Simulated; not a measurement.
Before relaxation, N put at a top P site (MoP₂, Cmc2_1 (No. 36), (0 1 0) face):

```xyz
13
Lattice="3.1615 0.0000 0.0000 0.0000 5.0074 0.0000 0.0000 0.0000 29.1441" Properties=species:S:1:pos:R:3 pbc="T T T"
P     0.0000    3.4882    8.5000
Mo    1.5807    4.9993    9.7182
P     0.0000    1.9029    9.9868
P     0.0000    4.4066   11.5449
Mo    1.5807    2.4956   11.8135
P     0.0000    0.9845   13.0317
P     1.5807    3.5080   14.0951
Mo    0.0000    5.0015   15.3419
P     1.5807    1.9169   15.5561
P     1.5807    4.4112   17.1894
Mo    0.0000    2.4692   17.3454
P     1.5807    1.0773   18.6298
N     1.5807    1.0773   20.4098
```

Computed with DFT PBE, scalar-relativistic, plane waves, PAW. Plane waves to 420 eV, a k mesh through Γ of 9×6×1 on the computed 13-atom cell and Gaussian smearing (0.10 eV); no spin polarisation. The cell repeats along c with a dipole correction in the vacuum.

Atoms 1, 2, 3, 4, 5, 6 (counted from 1) are held. The cell is fixed. Force threshold 0.03 eV/Å.

```
step E − E_final (eV) largest force (eV/Å)
   1             0.728                 4.491
   2             0.302                 3.772
   3             0.519                 8.703
   4             0.014                 0.755
   5             0.004                 0.089
   6             0.002                 0.074
   7             0.001                 0.048
   8             0.000                 0.022
   9             0.000                 0.022
```

**Question.** What is the final structure?

**Answer.**
```
CELL_PARAMETERS angstrom
3.16149 0.00000 0.00000
0.00000 5.00745 0.00000
0.00000 0.00000 29.14413
ATOMIC_POSITIONS crystal
P 0.00000 0.69661 0.29165
Mo 0.50000 0.99838 0.33345
P 0.00000 0.38001 0.34267
P 0.00000 0.88001 0.39613
Mo 0.50000 0.49838 0.40535
P 0.00000 0.19661 0.44715
P 0.50000 0.70454 0.48379
Mo 0.00000 0.00153 0.52683
P 0.50000 0.38263 0.53330
P 0.50000 0.88022 0.59185
Mo 0.00000 0.50490 0.59280
P 0.50000 0.24433 0.64213
N 0.50000 0.24575 0.69531
```

The end is the local minimum or symmetric point that this start leads to.

Spin polarisation was left out, and a magnetic state may lie lower.

Cost: 1 run of about 16 core-minutes, on Intel Xeon Processor @ 2.50GHz (Skylake/Cascade Lake) (shared hosts).